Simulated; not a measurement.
Input of a run:

The input input.yaml:

```yaml
crystal:
  lattice:
    - [3.9755720963, 2.29529762, 2.6165425814]
    - [-3.9755720963, 2.29529762, 2.6165425814]
    - [0.0, -4.59059524, 2.6165425814]
  atoms:
    - { symbol: Si, position: [0.28432908, 0.5, 0.71567092] }
    - { symbol: Si, position: [0.5, 0.71567092, 0.28432908] }
    - { symbol: Si, position: [0.71567092, 0.28432908, 0.5] }
    - { symbol: O, position: [0.333518335, 0.666481665, 0.0] }
    - { symbol: O, position: [0.666481665, 0.0, 0.333518335] }
    - { symbol: O, position: [0.0, 0.333518335, 0.666481665] }
    - { symbol: O, position: [0.69051177, 0.5, 0.30948823] }
    - { symbol: O, position: [0.5, 0.30948823, 0.69051177] }
    - { symbol: O, position: [0.30948823, 0.69051177, 0.5] }
hamiltonian:
  xc: pbe
  pseudopotentials: { kind: paw }
kpoints:
  mp_grid: { grid: [5, 5, 5] }
scf:
  occupations: { method: fermi_dirac, width: 0.05 }
output:
  forces: true
  stress: true
  eigenvalues: true
relax:
  f_tol: 0.01
  max_steps: 40
  cell: { stress_tol: 0.05 }
```

Potentials or basis: built-in PAW.

Command:

```console
$ dft run input.yaml --threads 4 --pin off --max-ram 11264MiB --backend cpu --events-out ev --progress --plain --runs-dir out
```

Q: Estimate the relaxed volume.

A: 16.37 Å³/atom.

Q: Estimate the space group after relaxing (to 0.05 Å).

A: R32 (No. 155).

Step by step:
```
step  energy change (eV)  largest force (eV/Å)  volume (Å³)
   1              0.0000                0.4210       143.26
   2             -0.0285                0.2620       145.15
   3             -0.0368                0.0646       147.22
   4             -0.0380                0.1101       146.90
   5             -0.0381                0.0017       146.96
   6             -0.0511                0.0018       146.96
   7             -0.0502                0.0014       147.34
   8             -0.0514                0.0015       147.34
```

Caveat: odd divisions of the mesh miss points on the zone boundary, where band edges often lie, so the gap on the mesh can be too wide; the plane-wave basis is chosen anew once the cell has moved, so the energies of steps on either side of that aren't comparable; the pressure holds a Pulay correction of +0.5 GPa for the finite cutoff.

The PBE cell relaxation behind this (9 atoms in its input) took 18 s of wall time on 4 threads of Arm Neoverse V2, with a peak memory of 0.45 GiB. The host was shared, and the program was a development build.
